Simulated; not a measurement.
# AlWO4: reading a single point

```
Al W O
1.0
     4.54749    2.86068    0.00000
     4.54749   -2.86068    0.00000
     0.18197    0.00000   -4.55037
Al W O
2 2 8
Direct
  0.25900 0.25900 0.51420
  0.74100 0.74100 0.48580
  0.77160 0.22840 0.00000
  0.22840 0.77160 0.00000
  0.39530 0.90550 0.69880
  0.09450 0.60470 0.30120
  0.60470 0.09450 0.30120
  0.90550 0.39530 0.69880
  0.11410 0.11410 0.22090
  0.88590 0.88590 0.77910
  0.40230 0.40230 0.80250
  0.59770 0.59770 0.19750
```

Single point with PBE, no spin polarisation. Cutoff 420 eV, PAW datasets, 5×5×5 Γ-centred k mesh, gaussian filling (width 0.0421 eV).

Question: Is there a gap, and of what kind?

Answer: The gap is 1.14 eV, indirect (the least direct gap found is 1.18 eV). A semilocal functional usually gives too small a gap.

Question: Is the cell too large or too small?

Answer: The pressure is 8.9 GPa (compression positive), so with the atoms held at these fractions the cell would first expand. The principal stresses 8.5, 8.5, 9.8 GPa differ, so its shape would change too.

Question: Which atom feels the largest force, and which way?

Answer: The largest is on O9 (and as large on other atoms): 0.62 eV/Å, components (0.44, 0.00, -0.44). It makes 1° with the line to a nearest neighbour, Al1 at 1.91 Å, pointing towards it.

Question: What is the character of the valence top and the conduction bottom?

Answer: Within 0.7 eV of the edges, the states project mainly on W d (72 %) and O p (23 %) below the gap and on W d (60 %) and O p (33 %) above it.

Question: Is it stable against the elements?

Answer: -2.44 eV an atom against the elements' usual phases (free molecules for gases, crystals otherwise, with no correction for O₂ or N₂), so it is bound against them; other compounds may still compete. Relaxing would lower it.

Question: Give the Bader charges.

Answer: Bader charges in e: Al +2.56, W +2.67, O -1.38 to -1.19. In the mean W gives up most and O takes most.

Question: Describe some of the short contacts.

Answer: W–O at 1.90 Å: least valence density 1.09 e/Å³ and ELF 0.28 there. Al–O at 1.89 Å is left out, since its least density falls inside a PAW sphere. These are pseudo-fields; inside the PAW spheres they differ from the all-electron ones.

Origin: a database entry at a rescaled volume. Caveats: no spin-orbit coupling, which can shift this gap by tenths of an eV.

Time and hardware: the run behind this (12 atoms in its input) needed 2 min on one thread (processor not recorded). The program was a development build.
